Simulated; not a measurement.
Barrier of one jump, B in WO₃

Level of theory: DFT PBE, scalar-relativistic, plane waves, PAW. Run with 420 eV cutoff, 3×3×3 k-mesh, Gaussian smearing of 0.02 eV, no spin polarisation.

In a supercell of 16 host sites with charge +1, interstitial B hops to an equivalent place, moving 0.70 Å between the relaxed ends. Climbing-image nudged elastic band at fixed cell with images 0 (start) to 6 (end), the path measured over all atoms, converged to 0.05 eV/Å; the order of the saddle wasn't checked, and the small cell leaves errors of about a tenth of an eV.

Spin-orbit coupling is left out, which matters for the bands and energies of heavy elements.

Start:

```yaml
crystal:
  lattice:
    - [-3.82613, 3.82613, 3.82613]
    - [3.82613, -3.82613, 3.82613]
    - [3.82613, 3.82613, -3.82613]
  atoms:
    - { symbol: W, position: [0.98800, 0.49723, 0.50741] }
    - { symbol: W, position: [0.50461, 0.97660, 0.50296] }
    - { symbol: W, position: [0.51188, 0.52266, 0.00589] }
    - { symbol: W, position: [0.99554, 0.00164, 0.96884] }
    - { symbol: O, position: [0.25370, 0.74614, 0.50032] }
    - { symbol: O, position: [0.74882, 0.24516, 0.49968] }
    - { symbol: O, position: [0.75032, 0.75371, 0.99187] }
    - { symbol: O, position: [0.24722, 0.25023, 0.99050] }
    - { symbol: O, position: [0.24968, 0.54698, 0.79410] }
    - { symbol: O, position: [0.75057, 0.04931, 0.79553] }
    - { symbol: O, position: [0.75037, 0.47017, 0.21661] }
    - { symbol: O, position: [0.24944, 0.99911, 0.24645] }
    - { symbol: O, position: [0.96214, 0.75366, 0.71196] }
    - { symbol: O, position: [0.41548, 0.24926, 0.66284] }
    - { symbol: O, position: [0.53840, 0.75358, 0.28833] }
    - { symbol: O, position: [0.08371, 0.24977, 0.33053] }
    - { symbol: B, position: [0.24949, 0.18454, 0.43182] }
```

Atom 17 jumps to (1.901, 1.404, 0.008) Å.

Give the energy along the band and the structure at its top.

| image | path (Å) | E − E(0) (eV) | B x (Å) | B y (Å) | B z (Å) | force on B (eV/Å) |
| --- | --- | --- | --- | --- | --- | --- |
| 0 | 0.00 | 0.000 | 1.404 | 1.901 | 0.008 | 0.01 |
| 1 | 0.44 | 0.194 | 1.494 | 1.901 | 0.008 | 0.44 |
| 2 | 0.89 | 1.039 | 1.671 | 1.901 | 0.008 | 1.21 |
| 3 | 1.33 | 1.489 | 1.901 | 1.901 | 0.008 | 0.00 |
| 4 | 1.78 | 1.039 | 1.901 | 1.671 | 0.008 | 1.21 |
| 5 | 2.22 | 0.194 | 1.901 | 1.494 | 0.008 | 0.44 |
| 6 | 2.67 | 0.000 | 1.901 | 1.404 | 0.008 | 0.01 |

Barrier 1.49 eV. Image 3:
```yaml
crystal:
  lattice:
    - [-3.82613, 3.82613, 3.82613]
    - [3.82613, -3.82613, 3.82613]
    - [3.82613, 3.82613, -3.82613]
  atoms:
    - { symbol: W, position: [0.96699, 0.48264, 0.49680] }
    - { symbol: W, position: [0.48264, 0.96699, 0.49680] }
    - { symbol: W, position: [0.53300, 0.53300, 0.01227] }
    - { symbol: W, position: [0.01754, 0.01754, 0.98134] }
    - { symbol: O, position: [0.24363, 0.73990, 0.49677] }
    - { symbol: O, position: [0.73990, 0.24363, 0.49677] }
    - { symbol: O, position: [0.75928, 0.75928, 0.99884] }
    - { symbol: O, position: [0.25724, 0.25724, 0.99469] }
    - { symbol: O, position: [0.24953, 0.45230, 0.69956] }
    - { symbol: O, position: [0.75043, 0.00485, 0.75123] }
    - { symbol: O, position: [0.75045, 0.49611, 0.24248] }
    - { symbol: O, position: [0.24950, 0.04673, 0.29402] }
    - { symbol: O, position: [0.00485, 0.75043, 0.75123] }
    - { symbol: O, position: [0.45230, 0.24953, 0.69957] }
    - { symbol: O, position: [0.49611, 0.75045, 0.24248] }
    - { symbol: O, position: [0.04673, 0.24950, 0.29402] }
    - { symbol: B, position: [0.24945, 0.24945, 0.49676] }
```

Cost: 1 run of about 33 core-minutes, on Arm Neoverse V1 (shared hosts).